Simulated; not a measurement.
**CrTe2: equation of state with r2SCAN**

Crystal: CrTe2.

```
Te Cr
1.0
     3.86326    0.00000    0.00000
    -1.93163    3.34568    0.00000
     0.00000    0.00000    6.19955
Te Cr
2 1
Direct
  0.66667 0.33333 0.74788
  0.33333 0.66667 0.25212
  0.00000 0.00000 0.50000
```

The cell is a database's computed one.

```yaml
Program: an electronic-structure code
Task: equation of state
Functional: r2SCAN
Potentials_or_basis: all-electron LAPW, scalar-relativistic
Basis_error_allowed: 0.002 eV/atom
k_mesh: 8 × 8 × 5
Occupations: fermi-dirac, width 0.05 eV
Spin: collinear spin, ferromagnetic start
Starting_moments: "[0.0, 0.0, 3.0] μB"
```

```json
{"Equilibrium volume": "26.72 Å³/atom", "Bulk modulus at fixed shape and positions": "59 GPa", "Pressure derivative of the bulk modulus": "4.8"}
```

Energy against volume, from the lowest point:
```
volume (Å³/atom)  energy (meV/atom)
          25.108              20.03
          25.642               8.58
          26.176               2.08
          26.710               0.00
          27.244               1.83
          27.779               7.18
          28.313              15.63
```

All runs of the series together: 3.9 min on 4 threads of Arm Neoverse V1, on a shared host.

Caveat: the cell was scaled at fixed shape and fractional positions, which overstates the stiffness of a crystal with free parameters, most of all of layers and chains. Spin-orbit coupling is left out, which matters for the levels of Te.
